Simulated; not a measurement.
The system is TiOs.

```xyz
2
Lattice="3.0800 0.0000 0.0000 0.0000 3.0800 0.0000 0.0000 0.0000 3.0800" Properties=species:S:1:pos:R:3 pbc="T T T"
Os    0.0000    0.0000    0.0000
Ti    1.5400    1.5400    1.5400
```

Base run:

- Program: an electronic-structure code
- Functional: PBE
- Potentials or basis: built-in PAW
- Cutoff: 420 eV (not typed: the program's choice for these potentials)
- k mesh: 9 × 9 × 9
- Occupations: fermi-dirac, width 0.05 eV
- Spin: no spin polarisation
- Hubbard terms: Os d U = 5 eV, Ti d U = 5 eV

Its results: band gap on the k mesh none (metal or under the smearing width); pressure 12.2 GPa.

Q: The run is repeated on the same cell with these changes: hubbard terms from Os d U = 5 eV, Ti d U = 5 eV to none; hubbard projectors from ortho-atomic (the default) to none. What comes out?

A: Band gap on the k mesh none (metal or under the smearing width); pressure 3.7 GPa.

Caveats: the density of states is complete only up to the lowest level of the last band computed; U without spin polarisation on a metal has little footing (some runs); the U is typed as a test and isn't derived for this compound (some runs).

Timing: of two timed runs behind this (inputs of 2 atoms), the shorter needed 2.7 s of wall time and the longer 3.9 s, on 2 threads of AMD EPYC 7R43 (Zen 3). Launch command: `dft run input.yaml --threads 2 --pin off --max-ram 5632MiB --backend cpu --events-out ev --progress --plain --runs-dir out`. The hosts were shared, and the program was a development build.
